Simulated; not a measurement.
**LaTe: equation of state**

Aim: scale the cell of LaTe up and down at fixed shape and fractional positions, and get the equilibrium volume and bulk modulus with LAPW, PAW and all-electron datasets made for the crystal.

Program: an electronic-structure code. Level of theory: DFT r²SCAN, scalar-relativistic. These are calculated values, not measurements.

## Step 1: Starting point

It takes space group Fm-3m (No. 225, cubic). The conventional cell has a = 6.494 Å, b = 6.494 Å, c = 6.494 Å, α = 90.00°, β = 90.00°, γ = 90.00°. La (site symmetry m-3m) has 6 Te at 3.25 Å as nearest neighbours. Around Te (site symmetry m-3m) lie 6 La at 3.25 Å.

Structure file:

```
CELL_PARAMETERS angstrom
0.00000 3.24713 3.24713
3.24713 0.00000 3.24713
3.24713 3.24713 0.00000
ATOMIC_POSITIONS crystal
La 0.00000 0.00000 0.00000
Te 0.50000 0.50000 0.50000
```

Structure from a Materials Project entry, not relaxed further.

Atoms are numbered in the order of the input: La1, Te2.

## Step 2: Volume × 0.9405, LAPW

File input.yaml:

```yaml
crystal:
  lattice:
    - [0.0, 3.1814079707, 3.1814079707]
    - [3.1814079707, 0.0, 3.1814079707]
    - [3.1814079707, 3.1814079707, 0.0]
  atoms:
    - { symbol: La, position: [0.0, 0.0, 0.0] }
    - { symbol: Te, position: [0.5, 0.5, 0.5] }
kpoints:
  mp_grid: { grid: [9, 9, 9] }
scf:
  occupations: { method: fermi_dirac, width: 0.05 }
hamiltonian:
  xc: r2scan
  pseudopotentials: { kind: all_electron, lapw: { basis_error: 0.001 } }
output:
  forces: true
  stress: true
  eigenvalues: true
```

On the command line:

```bash
$ dft run input.yaml --threads 1 --pin off --max-ram 2048MiB --backend cpu --events-out ev --progress --plain --runs-dir out
```

The program printed, shortened:

```text
LAPW: plane waves up to 6.636 Å⁻¹, error target 1.0e-3 eV per atom; small_component_spin mean_spin; Te in spheres of 1.613 Å, 24 of its electrons in bands, Dirac shells []; La in spheres of 1.568 Å, 29 of its electrons in bands, Dirac shells []
[...]
Pseudopotentials: kind: all_electron
Pseudopotential: La, LAPW, valence charge 29, Koelling and Harmon's equation, gaussian nucleus
Pseudopotential: Te, LAPW, valence charge 24, Koelling and Harmon's equation, gaussian nucleus
Functional definition: r2SCAN
[...]
Crystal: 2 atoms, lattice volume = 64.400 Å³
Basis set: ecut = 167.76886240059412 eV, 331 PW (Γ), exchange–correlation at level 3
Bands: 32, of which v1, the nominal top of the filled ones, is band 27 counted from 1 (26 counted from 0)
Symmetry: 48 space group operations
Space group: Fm-3m (ITA 225), of the structure as read, at distance tolerance 4.0e-5 Å
k-points: 35 of 729
[...]
SCF iter   1: F=—  HF=-416049.983719 eV  |F-HF|=—  |Δ(HF+E_count)|=         —  Δρ=9.88e-3  dr2=1.31e-1  dr2_τ=7.95e-4  ethr=2.47e-4  ⟨swp⟩=3.1  Hψ=7356  notcnv=0
[...]
the basis was enlarged: its passes take 541.5 KiB over the memory plan, 1 of 1 planned eigensolver slots
[...]
SCF iter  11: F=-416050.147060 eV  HF=-416050.147060 eV  |F-HF|=2.21e-9  |Δ(HF+E_count)|=   3.67e-9  Δρ=1.79e-6  dr2=1.93e-9  dr2_τ=1.55e-8  ethr=4.27e-11  ⟨swp⟩=3.0  Hψ=3696  notcnv=0
[...]
SCF converged after 11 iterations
Free energy (F): -416050.147060 eV
[...]
E sigma→0 (E₀):  -416050.142369 eV
Entropy (-TS):   -0.009382 eV (-4.691 meV/atom)
Fermi energy:    14.999409 eV
[...]
--- Forces (eV/Å), atoms counted from 1 ---
  atom   1  La     0.00000000    -0.00000000     0.00000000
  atom   2  Te    -0.00000000     0.00000000     0.00000000
[...]
--- Stress (GPa, compression-positive) ---
        4.086135      -0.000000      -0.000000
       -0.000000       4.086135      -0.000000
       -0.000000      -0.000000       4.086135
  P = ⅓ Tr σ = 4.0861 GPa (40.861 kbar)
--- Band table (eV; the first three rows and the last of 35) ---
[...]
```

Wall time 18 s (1 thread of Arm Neoverse V1, shared host); peak memory 0.41 GiB.

In short: pressure 4.09 GPa; no gap.

## Step 3: Volume × 0.9405, PAW

input.yaml, as its differences from that of step 2:

```diff
@@ -14,3 +14,3 @@
   xc: r2scan
-  pseudopotentials: { kind: all_electron, lapw: { basis_error: 0.001 } }
+  pseudopotentials: { kind: paw }
 output:
@@ -19 +19,2 @@
   eigenvalues: true
+  efg: { contact_densities: true }
```

On the command line:

```bash
$ dft run input.yaml --threads 1 --pin off --max-ram 2048MiB --backend cpu --events-out ev --progress --plain --runs-dir out
```

The program printed, shortened:

```text
Te, La: output.efg is read without spin–orbit coupling, which moves field gradients at and beside such atoms by some per cent and up to a factor of two; PAW files take it under magnetization.noncollinear and magnetization.spin_orbit
[...]
Pseudopotentials: kind: paw
Pseudopotential: La, paw, valence charge 11, recommended cutoff 500 eV (meta_gga)
Pseudopotential: Te, paw, valence charge 16, recommended cutoff 500 eV (meta_gga)
[... 1 set-up line as earlier in the session ...]
[...]
Crystal: 2 atoms, lattice volume = 64.400 Å³
Basis set: ecut = 500 eV, 1639 PW (Γ), exchange–correlation on 144×144×144 points (64 copies of the dense FFT grid, shifted against one another)
Bands: 18, of which v1, the nominal top of the filled ones, is band 14 counted from 1 (13 counted from 0)
[... 2 set-up lines as earlier in the session ...]
[...]
  atom   1  La    -0.00000000    -0.00000000     0.00000000
  atom   2  Te     0.00000000    -0.00000000    -0.00000000
[...]
--- Stress (GPa, compression-positive) ---
        4.053777       0.000000      -0.000000
        0.000000       4.053777       0.000000
       -0.000000      -0.000000       4.053777
  P = ⅓ Tr σ = 4.0538 GPa (40.538 kbar)
--- PAW observables at the nuclei: V_zz in 10²¹ V/m², potentials from the cell's mean, atoms counted from 1 ---
  atom   1  La V_zz =    -0.000000   η = 0.0000   by run symmetry: forbidden
            electrostatic potential = -9875.524913 V   contact ρ = 2245782.049905 e/Å³
  atom   2  Te V_zz =    -0.000000   η = 0.0000   by run symmetry: forbidden
            electrostatic potential = -8651.122581 V   contact ρ = 1467787.490227 e/Å³
--- Band table (eV; the first three rows and the last of 35) ---
  k-point 0: bands = ["-26.3088", "-26.3088", "-26.2799", "-26.2799", "-26.2799", "-22.4812", "-5.7294", "-5.7294", "-5.7294", "-0.8772", "9.5315", "9.5315", "9.5315", "12.1572", "12.1572", "12.1572", "12.8576", "12.8576"]
[...]
```

Run time: 11 s. Hardware: 1 thread of Arm Neoverse V1, shared host; peak memory 0.6 GiB.

Read from it: pressure 4.05 GPa; no gap.

## Step 4: Volume × 0.9405, crystal datasets

input.yaml, as its differences from that of step 3:

```diff
@@ -14,3 +14,3 @@
   xc: r2scan
-  pseudopotentials: { kind: paw }
+  pseudopotentials: { kind: all_electron, datasets: crystal }
 output:
```

On the command line:

```bash
$ dft run input.yaml --threads 1 --pin off --max-ram 2048MiB --backend cpu --events-out ev --progress --plain --runs-dir out
```

The program printed, shortened:

```text
[...]
band count auto-derived: 27 (N_el = 27.0; filled up to band 14; 18 by the electrons, moments and atoms)
Te, La: output.efg is read without spin–orbit coupling, which moves field gradients at and beside such atoms by some per cent and up to a factor of two; PAW files take it under magnetization.noncollinear and magnetization.spin_orbit
[...]
[... 1 set-up line as earlier in the session ...]
Pseudopotential: La, paw, valence charge 11, recommended cutoff 260 eV (normal), Koelling and Harmon's equation, gaussian nucleus
Pseudopotential: Te, paw, valence charge 16, recommended cutoff 260 eV (normal), Koelling and Harmon's equation, gaussian nucleus
[... 1 set-up line as earlier in the session ...]
[...]
Crystal: 2 atoms, lattice volume = 64.400 Å³
Basis set: ecut = 260 eV, 609 PW (Γ), exchange–correlation on 96×96×96 points (27 copies of the dense FFT grid, shifted against one another)
[...]
Fermi energy:    14.999311 eV
[...]
  The terms above E_closure are by the made datasets' own strengths, without shells solved beside the bands.
--- Forces (eV/Å), atoms counted from 1 ---
  atom   1  La    -0.00000000     0.00000000     0.00000000
  atom   2  Te    -0.00000000     0.00000000     0.00000000
[...]
--- Stress (GPa, compression-positive) ---
        4.084543      -0.000000      -0.000000
        0.000000       4.084543       0.000000
       -0.000000       0.000000       4.084543
  P = ⅓ Tr σ = 4.0845 GPa (40.845 kbar)
--- PAW observables at the nuclei: V_zz in 10²¹ V/m², potentials from the cell's mean, atoms counted from 1 ---
  atom   1  La V_zz =    +0.000000   η = 0.0000   by run symmetry: forbidden
            electrostatic potential = -9876.094702 V   contact ρ = 2242678.907541 e/Å³
  atom   2  Te V_zz =    +0.000000   η = 0.0000   by run symmetry: forbidden
            electrostatic potential = -8651.362604 V   contact ρ = 1466045.113766 e/Å³
--- Band table (eV; the first three rows and the last of 35) ---
[... band rows left out ...]
[...]
```

Wall time 19 s (1 thread of Arm Neoverse V1, shared host); peak memory 0.68 GiB.

In short: pressure 4.08 GPa; no gap.

## Step 5: Volume × 0.97, LAPW

File input.yaml:

```yaml
crystal:
  lattice:
    - [0.0, 3.2143291213, 3.2143291213]
    - [3.2143291213, 0.0, 3.2143291213]
    - [3.2143291213, 3.2143291213, 0.0]
  atoms:
    - { symbol: La, position: [0.0, 0.0, 0.0] }
    - { symbol: Te, position: [0.5, 0.5, 0.5] }
kpoints:
  mp_grid: { grid: [9, 9, 9] }
scf:
  occupations: { method: fermi_dirac, width: 0.05 }
hamiltonian:
  xc: r2scan
  pseudopotentials: { kind: all_electron, lapw: { basis_error: 0.001 } }
output:
  forces: true
  stress: true
  eigenvalues: true
```

On the command line:

```bash
$ dft run input.yaml --threads 1 --pin off --max-ram 2048MiB --backend cpu --events-out ev --progress --plain --runs-dir out
```

The program printed, shortened:

```text
LAPW: plane waves up to 6.555 Å⁻¹, error target 1.0e-3 eV per atom; small_component_spin mean_spin; Te in spheres of 1.627 Å, 24 of its electrons in bands, Dirac shells []; La in spheres of 1.588 Å, 29 of its electrons in bands, Dirac shells []
[...]
[... 4 set-up lines as earlier in the session ...]
[...]
Crystal: 2 atoms, lattice volume = 66.420 Å³
Basis set: ecut = 163.7064848842419 eV, 331 PW (Γ), exchange–correlation at level 3
Bands: 32, of which v1, the nominal top of the filled ones, is band 27 counted from 1 (26 counted from 0)
[... 2 set-up lines as earlier in the session ...]
k-points: 35 of 729
[...]
the basis was enlarged: its passes take 1.5 MiB over the memory plan, 1 of 1 planned eigensolver slots
[...]
SCF iter  11: F=-416050.184451 eV  HF=-416050.184451 eV  |F-HF|=2.15e-9  |Δ(HF+E_count)|=   6.23e-9  Δρ=1.70e-6  dr2=1.72e-9  dr2_τ=2.21e-8  ethr=2.88e-11  ⟨swp⟩=3.0  Hψ=3764  notcnv=0
[...]
SCF converged after 11 iterations
Free energy (F): -416050.184451 eV
[...]
E sigma→0 (E₀):  -416050.179623 eV
Entropy (-TS):   -0.009656 eV (-4.828 meV/atom)
Fermi energy:    14.511848 eV
[...]
--- Forces (eV/Å), atoms counted from 1 ---
  atom   1  La     0.00000000     0.00000000    -0.00000000
  atom   2  Te     0.00000000     0.00000000    -0.00000000
[...]
--- Stress (GPa, compression-positive) ---
        1.903881       0.000000      -0.000000
        0.000000       1.903881       0.000000
       -0.000000       0.000000       1.903881
  P = ⅓ Tr σ = 1.9039 GPa (19.039 kbar)
--- Band table (eV; the first three rows and the last of 35) ---
[...]
```

It took 17 s on 1 thread of Arm Neoverse V1, shared host; peak memory 0.39 GiB.

This run gives: pressure 1.90 GPa; no gap.

## Step 6: Volume × 0.97, PAW

input.yaml, as its differences from that of step 5:

```diff
@@ -14,3 +14,3 @@
   xc: r2scan
-  pseudopotentials: { kind: all_electron, lapw: { basis_error: 0.001 } }
+  pseudopotentials: { kind: paw }
 output:
@@ -19 +19,2 @@
   eigenvalues: true
+  efg: { contact_densities: true }
```

On the command line:

```bash
$ dft run input.yaml --threads 1 --pin off --max-ram 2048MiB --backend cpu --events-out ev --progress --plain --runs-dir out
```

The program printed, shortened:

```text
Te, La: output.efg is read without spin–orbit coupling, which moves field gradients at and beside such atoms by some per cent and up to a factor of two; PAW files take it under magnetization.noncollinear and magnetization.spin_orbit
[...]
[... 4 set-up lines as earlier in the session ...]
[...]
Crystal: 2 atoms, lattice volume = 66.420 Å³
Basis set: ecut = 500 eV, 1687 PW (Γ), exchange–correlation on 144×144×144 points (64 copies of the dense FFT grid, shifted against one another)
Bands: 18, of which v1, the nominal top of the filled ones, is band 14 counted from 1 (13 counted from 0)
[... 2 set-up lines as earlier in the session ...]
[...]
  atom   1  La    -0.00000000    -0.00000000     0.00000000
  atom   2  Te     0.00000000     0.00000000     0.00000000
[...]
--- Stress (GPa, compression-positive) ---
        1.876004      -0.000000       0.000000
        0.000000       1.876004      -0.000000
        0.000000       0.000000       1.876004
  P = ⅓ Tr σ = 1.8760 GPa (18.760 kbar)
--- PAW observables at the nuclei: V_zz in 10²¹ V/m², potentials from the cell's mean, atoms counted from 1 ---
  atom   1  La V_zz =    +0.000000   η = 0.0000   by run symmetry: forbidden
            electrostatic potential = -9874.875654 V   contact ρ = 2245781.014335 e/Å³
  atom   2  Te V_zz =    -0.000000   η = 0.0000   by run symmetry: forbidden
            electrostatic potential = -8650.610275 V   contact ρ = 1467787.365557 e/Å³
--- Band table (eV; the first three rows and the last of 35) ---
  k-point 0: bands = ["-26.7112", "-26.7112", "-26.6844", "-26.6844", "-26.6844", "-22.9908", "-6.2300", "-6.2300", "-6.2300", "-1.2183", "9.1047", "9.1047", "9.1047", "11.7618", "11.7618", "11.7618", "12.4271", "12.4271"]
[...]
```

Run time: 11 s. Hardware: 1 thread of Arm Neoverse V1, shared host; peak memory 0.6 GiB.

Result: pressure 1.88 GPa; no gap.

## Step 7: Volume × 1.03, LAPW

File input.yaml:

```yaml
crystal:
  lattice:
    - [0.0, 3.2792825631, 3.2792825631]
    - [3.2792825631, 0.0, 3.2792825631]
    - [3.2792825631, 3.2792825631, 0.0]
  atoms:
    - { symbol: La, position: [0.0, 0.0, 0.0] }
    - { symbol: Te, position: [0.5, 0.5, 0.5] }
kpoints:
  mp_grid: { grid: [9, 9, 9] }
scf:
  occupations: { method: fermi_dirac, width: 0.05 }
hamiltonian:
  xc: r2scan
  pseudopotentials: { kind: all_electron, lapw: { basis_error: 0.001 } }
output:
  forces: true
  stress: true
  eigenvalues: true
```

On the command line:

```bash
$ dft run input.yaml --threads 1 --pin off --max-ram 2048MiB --backend cpu --events-out ev --progress --plain --runs-dir out
```

The program printed, shortened:

```text
LAPW: plane waves up to 6.401 Å⁻¹, error target 1.0e-3 eV per atom; small_component_spin mean_spin; Te in spheres of 1.653 Å, 24 of its electrons in bands, Dirac shells []; La in spheres of 1.626 Å, 29 of its electrons in bands, Dirac shells []
[...]
[... 4 set-up lines as earlier in the session ...]
[...]
Crystal: 2 atoms, lattice volume = 70.529 Å³
Basis set: ecut = 156.09641798333047 eV, 331 PW (Γ), exchange–correlation at level 3
Bands: 32, of which v1, the nominal top of the filled ones, is band 27 counted from 1 (26 counted from 0)
[... 1 set-up line as earlier in the session ...]
Space group: Fm-3m (ITA 225), of the structure as read, at distance tolerance 4.1e-5 Å
k-points: 35 of 729
[...]
the basis was enlarged: its passes take 1.6 MiB over the memory plan, 1 of 1 planned eigensolver slots
[...]
SCF iter  11: F=-416050.186091 eV  HF=-416050.186091 eV  |F-HF|=7.57e-10  |Δ(HF+E_count)|=   2.04e-9  Δρ=1.55e-6  dr2=2.37e-9  dr2_τ=3.26e-8  ethr=7.86e-11  ⟨swp⟩=3.0  Hψ=3740  notcnv=0
[...]
SCF converged after 11 iterations
Free energy (F): -416050.186091 eV
[...]
E sigma→0 (E₀):  -416050.180934 eV
Entropy (-TS):   -0.010314 eV (-5.157 meV/atom)
Fermi energy:    13.598126 eV
[...]
--- Forces (eV/Å), atoms counted from 1 ---
  atom   1  La     0.00000000     0.00000000    -0.00000000
  atom   2  Te     0.00000000    -0.00000000     0.00000000
[...]
--- Stress (GPa, compression-positive) ---
       -1.582084       0.000000       0.000000
        0.000000      -1.582084       0.000000
        0.000000       0.000000      -1.582084
  P = ⅓ Tr σ = -1.5821 GPa (-15.821 kbar)
--- Band table (eV; the first three rows and the last of 35) ---
[...]
```

It took 15 s on 1 thread of Arm Neoverse V1, shared host; peak memory 0.39 GiB.

In short: pressure -1.58 GPa; no gap.

## Step 8: Volume × 1.03, PAW

input.yaml, as its differences from that of step 7:

```diff
@@ -14,3 +14,3 @@
   xc: r2scan
-  pseudopotentials: { kind: all_electron, lapw: { basis_error: 0.001 } }
+  pseudopotentials: { kind: paw }
 output:
@@ -19 +19,2 @@
   eigenvalues: true
+  efg: { contact_densities: true }
```

On the command line:

```bash
$ dft run input.yaml --threads 1 --pin off --max-ram 2048MiB --backend cpu --events-out ev --progress --plain --runs-dir out
```

The program printed, shortened:

```text
Te, La: output.efg is read without spin–orbit coupling, which moves field gradients at and beside such atoms by some per cent and up to a factor of two; PAW files take it under magnetization.noncollinear and magnetization.spin_orbit
[...]
[... 4 set-up lines as earlier in the session ...]
[...]
Crystal: 2 atoms, lattice volume = 70.529 Å³
Basis set: ecut = 500 eV, 1807 PW (Γ), exchange–correlation on 144×144×144 points (64 copies of the dense FFT grid, shifted against one another)
Bands: 18, of which v1, the nominal top of the filled ones, is band 14 counted from 1 (13 counted from 0)
[... 2 set-up lines as earlier in the session ...]
[...]
  atom   1  La    -0.00000000     0.00000000    -0.00000000
  atom   2  Te     0.00000000    -0.00000000     0.00000000
[...]
--- Stress (GPa, compression-positive) ---
       -1.602012       0.000000       0.000000
       -0.000000      -1.602012      -0.000000
        0.000000       0.000000      -1.602012
  P = ⅓ Tr σ = -1.6020 GPa (-16.020 kbar)
--- PAW observables at the nuclei: V_zz in 10²¹ V/m², potentials from the cell's mean, atoms counted from 1 ---
  atom   1  La V_zz =    -0.000000   η = 0.0000   by run symmetry: forbidden
            electrostatic potential = -9873.675045 V   contact ρ = 2245778.900740 e/Å³
  atom   2  Te V_zz =    -0.000000   η = 0.0000   by run symmetry: forbidden
            electrostatic potential = -8649.658907 V   contact ρ = 1467787.584800 e/Å³
--- Band table (eV; the first three rows and the last of 35) ---
  k-point 0: bands = ["-27.4622", "-27.4622", "-27.4391", "-27.4391", "-27.4391", "-23.9492", "-7.1717", "-7.1717", "-7.1717", "-1.8492", "8.3137", "8.3137", "8.3137", "11.0197", "11.0197", "11.0197", "11.6215", "11.6215"]
[...]
```

It took 11 s on 1 thread of Arm Neoverse V1, shared host; peak memory 0.61 GiB.

This run gives: pressure -1.60 GPa; no gap.

## Step 9: Volume × 1.06, LAPW

File input.yaml:

```yaml
crystal:
  lattice:
    - [0.0, 3.3108160607, 3.3108160607]
    - [3.3108160607, 0.0, 3.3108160607]
    - [3.3108160607, 3.3108160607, 0.0]
  atoms:
    - { symbol: La, position: [0.0, 0.0, 0.0] }
    - { symbol: Te, position: [0.5, 0.5, 0.5] }
kpoints:
  mp_grid: { grid: [9, 9, 9] }
scf:
  occupations: { method: fermi_dirac, width: 0.05 }
hamiltonian:
  xc: r2scan
  pseudopotentials: { kind: all_electron, lapw: { basis_error: 0.001 } }
output:
  forces: true
  stress: true
  eigenvalues: true
```

On the command line:

```bash
$ dft run input.yaml --threads 1 --pin off --max-ram 2048MiB --backend cpu --events-out ev --progress --plain --runs-dir out
```

The program printed, shortened:

```text
LAPW: plane waves up to 6.328 Å⁻¹, error target 1.0e-3 eV per atom; small_component_spin mean_spin; Te in spheres of 1.666 Å, 24 of its electrons in bands, Dirac shells []; La in spheres of 1.645 Å, 29 of its electrons in bands, Dirac shells []
[...]
[... 4 set-up lines as earlier in the session ...]
[...]
Crystal: 2 atoms, lattice volume = 72.583 Å³
Basis set: ecut = 152.58129352646807 eV, 331 PW (Γ), exchange–correlation at level 3
Bands: 32, of which v1, the nominal top of the filled ones, is band 27 counted from 1 (26 counted from 0)
[... 1 set-up line as earlier in the session ...]
Space group: Fm-3m (ITA 225), of the structure as read, at distance tolerance 4.2e-5 Å
k-points: 35 of 729
[...]
the basis was enlarged: its passes take 1.6 MiB over the memory plan, 1 of 1 planned eigensolver slots
[...]
SCF iter  11: F=-416050.156833 eV  HF=-416050.156833 eV  |F-HF|=5.24e-10  |Δ(HF+E_count)|=   1.69e-9  Δρ=1.55e-6  dr2=2.62e-9  dr2_τ=3.23e-8  ethr=7.93e-11  ⟨swp⟩=3.0  Hψ=3748  notcnv=0
[...]
SCF converged after 11 iterations
Free energy (F): -416050.156833 eV
[...]
E sigma→0 (E₀):  -416050.151482 eV
Entropy (-TS):   -0.010701 eV (-5.350 meV/atom)
Fermi energy:    13.176179 eV
[...]
--- Forces (eV/Å), atoms counted from 1 ---
  atom   1  La     0.00000000     0.00000000     0.00000000
  atom   2  Te     0.00000000     0.00000000     0.00000000
[...]
--- Stress (GPa, compression-positive) ---
       -2.938460       0.000000       0.000000
        0.000000      -2.938460      -0.000000
        0.000000      -0.000000      -2.938460
  P = ⅓ Tr σ = -2.9385 GPa (-29.385 kbar)
--- Band table (eV; the first three rows and the last of 35) ---
[...]
```

Wall time 16 s (1 thread of Arm Neoverse V1, shared host); peak memory 0.39 GiB.

In short: pressure -2.94 GPa; no gap.

(Continued in part 2 of 2.)
